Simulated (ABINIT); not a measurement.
Runs of ABINIT 10.8.3 (patched build) on AlAs. The structure is cubic, space group F-43m (No. 216). The conventional cell has a = 5.661 Å, b = 5.661 Å, c = 5.661 Å, α = 90.00°, β = 90.00°, γ = 90.00°. As (site symmetry -43m) is surrounded by 4 Al at 2.45 Å. Around Al (site symmetry -43m) lie 4 As at 2.45 Å. 

| task | level | potentials or basis | spin | cutoff (eV) | fine-grid cutoff | V0 of scaled cells (Å³/atom) | B0 (GPa) |
| --- | --- | --- | --- | --- | --- | --- | --- |
| equation of state | HCTH407 | JTH PAW PBE v2.0 | off | 544 | 1088.46 eV | 23.79 | 63 |
| equation of state | WC | JTH PAW PBE v2.0 sp | off | 544 | 1088.46 eV | (c) | (b) |
| equation of state | PBEsol | JTH PAW PBE v2.0 | off | 408 | 816.342 eV | 22.88 | 72 |
| equation of state | LDA | JTH PAW LDA v2.0 | off | 408 | 816.342 eV | 22.27 | (a) |

Alike in all rows: cell as given; k mesh 8 × 8 × 8; smearing fermi-dirac 0.05 eV.

Problem. Fill in the values left out.

Solution. (a) 76; (b) 73; (c) 22.93.

Caveats: pressures at fixed basis lie under the slope of the energies; the PAW data sets were made with another functional, which shifts forces and pressure a little (some runs); this set keeps more shells in the core, which shifts pressures and gaps (some runs).

Wall-clock times with 2 atoms in the input: WC equation of state, 54 s; LDA equation of state, 59 s; PBEsol equation of state, 86 s; HCTH407 equation of state, 2.3 min. They ran on one thread of Arm Neoverse V1. Launch command: `abinit run.abi > log 2>&1`. Each time covers all that its run computed. The hosts were shared, so the times are rough.
